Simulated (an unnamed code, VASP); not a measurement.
**One calculation of TiSi, two programs**

```
Ti Si
1.0
     3.61800    0.00000    0.00000
     0.00000    6.49200    0.00000
     0.00000    0.00000    4.97300
Ti Si
4 4
Direct
  0.00000 0.50000 0.00000
  0.50000 0.50000 0.50000
  0.50000 0.00000 0.50000
  0.00000 0.00000 0.00000
  0.00000 0.76600 0.62500
  0.00000 0.23400 0.62500
  0.50000 0.28800 0.07800
  0.50000 0.71200 0.07800
```

Alike in both runs: task single point; functional PBE; k mesh 7 × 4 × 5; occupations fermi-dirac, width 0.1 eV; no spin polarisation.

```csv
,VASP,unnamed code
version,VASP 6.6.1,unnamed code
potentials or method,"VASP PAW PBE potentials, release 64 (Ti_sv, Si)","PAW, plane waves, scalar-relativistic"
plane-wave cutoff (eV),520,420
valence electrons in the cell,64,64
```

The unnamed code gave:

* pressure (GPa): 17.7
* largest component of the traceless stress (GPa): 12.54
* rms of the force components (eV/Å): 1.317

**Question.** Which values does VASP return?

**Answer.** Pressure (GPa): 17.6; largest component of the traceless stress (GPa): 12.56; rms of the force components (eV/Å): 1.316.

Caveats: so large a pressure means that the cell lies far from this level's equilibrium, or that cutoff or potentials fall short (VASP); forces of over 1 eV/Å show positions far from the minimum, so gaps and moduli don't describe the material at rest.

Cost of the runs:

- unnamed code: 9.2 s of wall time on 2 threads of an Arm Neoverse V2, started by `dft run input.yaml --threads 2 --pin off --max-ram 5120MiB --backend cpu --events-out ev --progress --plain --runs-dir out`.

Each time is that of a single run on a shared host, so it is rough. A time includes anything else that the run computed. The unnamed code was a development build. These times show the scale of the cost.
